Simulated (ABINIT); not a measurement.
TlBr:

```
Tl Br
1.0
     3.98000    0.00000    0.00000
     0.00000    3.98000    0.00000
     0.00000    0.00000    3.98000
Tl Br
1 1
Direct
  0.00000 0.00000 0.00000
  0.50000 0.50000 0.50000
```

Base run:

| Quantity | Value |
| --- | --- |
| Program | ABINIT 10.8.3 (patched build) |
| Functional | RPBE |
| Potentials or basis | JTH PAW PBE v2.0 |
| Cutoff | 599 eV |
| k mesh | 7 × 7 × 7 |
| Occupations | fermi-dirac, width 0.05 eV |
| Spin | no spin polarisation |

Its results: pressure 3.2 GPa.

Task: The run is repeated on the same cell with these changes: functional from RPBE to HCTH407. What comes out?

Result: Pressure 5.0 GPa.

Caveats: the PAW data sets were made with another functional, which shifts forces and pressure a little.

Wall times with 2 atoms in the input: RPBE band structure, 49 s; HCTH407 band structure, 60 s. They ran on one thread of Arm Neoverse V1. Each time covers all that its run computed. The hosts were shared with other jobs.
